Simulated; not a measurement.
Crystal: TmBi.

```xyz
2
Lattice="0.0000 3.1200 3.1200 3.1200 0.0000 3.1200 3.1200 3.1200 0.0000" Properties=species:S:1:pos:R:3 pbc="T T T"
Bi    0.0000    0.0000    0.0000
Tm    3.1200    3.1200    3.1200
```

The cell comes from a database or a generator and needn't be the stable form of this composition.

A run of the program on this cell left the log below. Logs are shortened: lines on timing, memory, paths and dates and some standing lists are left out, and cuts for length are marked.

```text
Warning: where an SCF of this run starts from atoms to list the orders of its open shells, Tm (site 1, from 0) starts with -1.50 μB on its 4f shell, in the place of the -0.69 μB that the deck gives it: an open f shell starts with all that it can hold by Hund's first rule. To start from spheres of the given moment, type scf.initial_density.shell_occupations: []
Warning: RAYON_NUM_THREADS=2 ignored (pool sized by the plan → 2); use --threads N
Engine: dft, x86_64-unknown-linux-gnu
Pseudopotentials: kind: paw
Pseudopotential: Bi, paw, valence charge 15, recommended cutoff 420 eV (normal), Bi.paw
Pseudopotential: Tm, paw, valence charge 23, recommended cutoff 420 eV (normal), Tm.paw
Functional definition: PBE
  parameter kappa = 0.804
  parameter beta = 0.06672455060314922
  exchange = pbe_x(kappa = kappa, mu = beta*pi^2/3)
  correlation = pbe_c(beta = beta)
Crystal: 2 atoms, lattice volume = 60.745 Å³
Basis set: ecut = 420 eV, 1243 PW (Γ), exchange–correlation on 60×60×60 points (8 copies of the dense FFT grid, shifted against one another)
Bands: 24, of which v1, the nominal top of the filled ones, is band 19 counted from 1 (18 counted from 0)
Symmetry: 48 space group operations
Space group: Fm-3m (ITA 225), of the structure as read, at distance tolerance 3.9e-5 Å
Magnetic group: BNS 225.116 (UNI 1618), of the structure as read, at distance tolerance 3.9e-5 Å
k-points: 20 of 343
Non-local potential: Bi, projectors of the file, l = 0: 2, l = 1: 2, l = 2: 2, l = 3: 2
Non-local potential: Tm, projectors of the file, l = 0: 3, l = 1: 2, l = 2: 2, l = 3: 3
PAW form: soft (Blöchl's): semilocal exchange-correlation on the pseudo side does not see the compensation charge
PAW one-centre angular grid: Bi, 590 points (default); XC on 64 Gauss nodes
PAW one-centre angular grid: Tm, 590 points (default); XC on 64 Gauss nodes
Initial density: superposition of atomic densities (chi_scale 0.1, normalization cell, long waves kept (reshape's long-wave potential 0.00 eV rms))
Starting moments: Σ|m| = 0.69 μB on 1 of 2 sites
[... 81 lines left out ...]
SCF iter   6: F=-25309.509059 eV  HF=-25309.509059 eV  |F-HF|=9.84e-9  |Δ(HF+E_count)|=   1.04e-6  Δρ=5.21e-6 (↑5.21e-6 ↓1.54e-6)  dr2=1.66e-8  dr2_m=4.28e-9  M=-1.516 μB ∫|m|=1.517 μB  ethr=2.63e-10  ⟨swp⟩=2.1  Hψ=18095  notcnv=0
an SCF along what the orbitals of the run's state read of its open shells (or to have them read: on a GPU, or by another smearing), with 44 of the crystal's symmetry operations given up (100 k-points in place of 20), reached no lower state that the run goes on to. This is no proof of a minimum
SCF converged after 27 iterations
Magnetization: -1.5159 μB (18.2421 up, 19.7579 down)
Absolute magnetization: 1.5152 μB (∫|ρ↑−ρ↓|, with the PAW one-centre terms)
Spin contamination: 0.0394 ħ² per cell (⟨S²⟩ above its minimum at these occupations)
Per-site moments (μB) at R_I (Å): [(-0.02123718761426783, 1.28701731497625), (-1.4554028482950216, 1.28701731497625)]
Free energy (F): -25309.509059 eV
Harris-Foulkes:  -25309.509059 eV  (|F-HF|=2.01e-9)
Internal energy: -25309.417351 eV  (E = F + TS)
E sigma→0 (E₀):  -25309.463205 eV
Entropy (-TS):   -0.091708 eV (-45.854 meV/atom)
Fermi energy:    11.396941 eV
--- Per-component energies (eV) ---
  E_band       = -63.983400
  E_kinetic    = 661.459002
  E_local      = -7726.164379  (includes V_loc(G=0)·N_el)
  E_nonlocal   = 2036.661852
  E_hartree    = 3114.078884
  E_xc         = -319.604108
  E_vxc        = -342.872892  (∫ρ·V_xc dr)
  E_paw        = -18219.607999  (= ΣΔE_a)
  E_vpaw       = -921.222512  (= ΣTr[D̂ρ^β])
  E_aug_tail   = -0.000469  (compensation charges beyond the density's cutoff)
  E_ewald      = -4856.240134
  E_smearing   = -0.091708  (= −TS)
  E_closure    = 0.000000  (closes the sum)
  Σ components = -25309.509059   (vs F -25309.509059, Δ=0.00e0)
--- Forces (eV/Å), atoms counted from 1 ---
  atom   1  Bi    -0.00000000     0.00000000    -0.00000000
  atom   2  Tm     0.00000000    -0.00000000     0.00000000
  max |Σ_I F_I| component: 8.99e-29 eV/Å
--- Stress (GPa, compression-positive) ---
        3.490950       0.019297      -0.019297
        0.019297       3.490950       0.019297
       -0.019297       0.019297       3.490950
  P = ⅓ Tr σ = 3.4909 GPa (34.909 kbar)
--- Band table (eV; the first three rows and the last of 88) ---
  k-point 0 ↑: bands = ["-38.3518", "-11.6987", "-11.6908", "-11.6908", "-10.2158", "-10.2158", "-10.1629", "-10.1610", "-10.1610", "0.5436", "10.6614", "10.7666", "10.7666", "10.8458", "11.2245", "11.2245", "11.2946", "13.1692", "13.2101", "13.2101", "13.8933", "13.9014", "13.9014", "14.4364"]
  k-point 1 ↑: bands = ["-38.3515", "-11.7158", "-11.7092", "-11.7078", "-10.1960", "-10.1958", "-10.1602", "-10.1584", "-10.1580", "0.7301", "10.5206", "10.6764", "10.7622", "10.8387", "10.9862", "11.1993", "11.2824", "11.6918", "12.2796", "12.3258", "14.0212", "14.2476", "14.2560", "15.9663"]
  k-point 2 ↑: bands = ["-38.3508", "-11.7538", "-11.7489", "-11.7445", "-10.1591", "-10.1570", "-10.1517", "-10.1480", "-10.1477", "1.2050", "8.9399", "10.6452", "10.7311", "10.8245", "10.8303", "11.0348", "11.1525", "11.4216", "11.4711", "11.5593", "14.2195", "14.9096", "14.9176", "17.6653"]
  k-point 43 ↓: bands = ["-38.9712", "-12.1997", "-12.1791", "-12.1679", "-10.2110", "-10.1618", "-10.1596", "-10.1542", "-10.1468", "1.6721", "9.0569", "9.4012", "9.6323", "9.6464", "9.7066", "9.9418", "10.0935", "10.1041", "10.1297", "10.4563", "14.2468", "15.4082", "15.6102", "16.5639"]
```

**Question.** What input gives this log?

**Answer.** Single point with PBE, collinear spin, random start. The files as run (others can give the same):

input.yaml
```yaml
crystal:
  lattice:
    - [0.0, 3.1200419757, 3.1200419757]
    - [3.1200419757, 0.0, 3.1200419757]
    - [3.1200419757, 3.1200419757, 0.0]
  atoms:
    - { symbol: Bi, position: [0.0, 0.0, 0.0] }
    - { symbol: Tm, position: [0.5, 0.5, 0.5], spin: -0.69 }
hamiltonian:
  xc: pbe
  pseudopotentials: { kind: paw }
magnetization:
  spin_polarized: true
kpoints:
  mp_grid: { grid: [7, 7, 7] }
scf:
  occupations: { method: fermi_dirac, width: 0.05 }
output:
  forces: true
  stress: true
  eigenvalues: true
```

Potentials or basis: built-in PAW.
The run is started by
```bash
$ dft run input.yaml --threads 2 --pin off --max-ram 5632MiB --backend cpu --events-out ev --progress --plain --runs-dir out
```

Caveat: the magnetic or orbital state may not be the lowest; spin-orbit coupling is left out, which moves the levels of the heavy elements; without U or exact exchange the f levels are misplaced, which can close gaps and shift moments and volumes.

Run time: the PBE single point behind this (2 atoms in its input) took 72 s on 2 threads of Intel Xeon Platinum 8259CL (Skylake/Cascade Lake), with a peak memory of 1 GiB. The host was shared, so the time is rough. The program was a development build.
